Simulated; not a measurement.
# Al: the effect of functional

The system is Al.

```xyz
1
Lattice="-1.5912 1.5912 1.5912 1.5912 -1.5912 1.5912 1.5912 1.5912 -1.5912" Properties=species:S:1:pos:R:3 pbc="T T T"
Al    0.0000    0.0000    0.0000
```

This isn't the form of Al at room conditions, which is fcc.

Alike in all runs:

| Property | Result |
| --- | --- |
| Program | unnamed code |
| Task | band structure |
| Potentials or basis | all-electron LAPW, scalar-relativistic |
| Basis error allowed | 0.001 eV/atom |
| k mesh | 12 × 12 × 12 |
| Occupations | fermi-dirac, width 0.05 eV |
| Spin | no spin polarisation |

| functional | cutoff | pressure (GPa) |
| --- | --- | --- |
| PBEsol | 148 eV (chosen from the basis error) | ? |
| LDA | 148 eV (chosen from the basis error) | 0.5 |
| r2SCAN | 147 eV (chosen from the basis error) | 0.6 |

Task: What does the run with functional PBEsol give?

Result: Pressure 2.3 GPa.

Cost: 3 timed runs behind this took 1.6 to 2.6 s of wall time each, on one thread of AMD EPYC 7R43 (Zen 3) or Intel Xeon 6975P-C (Granite Rapids). The hosts were shared with other jobs. The program was a development build.
